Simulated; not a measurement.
## Polymorphs of MoPbO4

Level of theory: DFT PBE, scalar-relativistic, plane waves, PAW. All cells share a 420 eV cutoff and Γ-centred k meshes spaced at most about 0.3 Å⁻¹ (about 0.25 or finer for metals, 2π included). Spin is collinear in cells that carry moments; the others ran without spin or lost their moments.

Formation energies are uncorrected and refer to the elements' standard structures at the same level (O₂ as a molecule).

All energies are static (0 K, no zero-point motion). Only the structures computed here compete, so a lower one can exist. These runs have no spin–orbit coupling, which can matter for Pb. Kohn–Sham gaps at this level usually fall short of measured ones. The missing spin–orbit coupling can work the other way here. The magnetic state reached may not be the lowest.

Invented guesses and database cells were relaxed alike, and ends that match in structure, energy and magnetic state were merged. ΔE counts from the first row. Coordination counts O atoms around Mo and Pb (those within 1.25 times the shortest such distance or 1.15 times the sum of covalent radii; the shortest distance is added where it is long for a bond). The ends were matched against large subsets of the Crystallography Open Database and the Materials Project, so a missing match doesn't prove that a structure is unreported.

| # | reached from | type and space group | atoms | Å³/atom | coordination | ΔE (meV/atom) | gap on mesh (eV) | moments | in databases | checks |
| --- | --- | --- | --- | --- | --- | --- | --- | --- | --- | --- |
| 1 | a cell as deposited in COD | scheelite, I4_1/a (No. 88) | 12 | 15.6 | Mo 4, Pb 8 from 2.7 Å | 0 | 2.86 | none | COD | - |
| 2 | ZnSO4 type (F-43m) | F-43m (No. 216) | 6 | 37.4 | Mo 4, Pb 4 | 74 | 3.74 | none | no match | no imaginary mode at Γ (other wave vectors untested) |
| 3 | TiNbB4 type (P6/mmm) | P6/mmm (No. 191) | 6 | 11.3 | Mo 12, Pb 12 from 2.8 Å | 1778 | 0.00 | parallel, 0.5 μB | no match | - |
| 4 | PrCdNi4 type (F-43m) | F-43m (No. 216) | 6 | 11.8 | Mo 12 from 2.7 Å, Pb 12 from 2.7 Å | 2858 | 0.00 | parallel, 1.2 μB | no match | - |

The lowest: Space group I4_1/a (No. 88), tetragonal, a = 5.510 Å, c = 12.309 Å. Mo has 4 O at 1.79 Å; around Pb lie 8 O at 2.66–2.68 Å; O has 1 Mo at 1.79 Å and 2 Pb at 2.66–2.68 Å. Its energy over the elements is −1.839 eV/atom. It is a structure that the Crystallography Open Database (COD) lists.

```xyz
12
Lattice="-2.7551 2.7551 6.1546 2.7551 -2.7551 6.1546 2.7551 2.7551 -6.1546" Properties=species:S:1:pos:R:3 pbc="T T T"
Mo    0.0000    2.7551    3.0773
Mo    0.0000    0.0000    0.0000
Pb    2.7551    0.0000    3.0773
Pb    0.0000    0.0000    6.1546
O     1.2932    2.0147    2.0924
O     0.7404    1.2932   -0.9849
O     1.4619    0.7404    8.2470
O     2.0147    1.4619    5.1697
O     4.2170    0.7404    0.9849
O    -0.7404    1.4619    4.0622
O    -1.4619    2.0147    7.1395
O     3.4955    1.2932   -2.0924
```

The second: Space group F-43m (No. 216), cubic, a = 9.643 Å. Mo has 4 O at 1.78 Å; Pb has 4 O at 2.40 Å; O is surrounded by 1 Mo at 1.78 Å and 1 Pb at 2.40 Å. Counting O atoms around Mo and Pb, the first has Mo 4, Pb 8 from 2.7 Å and the second has Mo 4, Pb 4. Cells relaxed within their symmetry can be saddle points. Some candidate types were left out of the draw beforehand, so a known form may be missing.
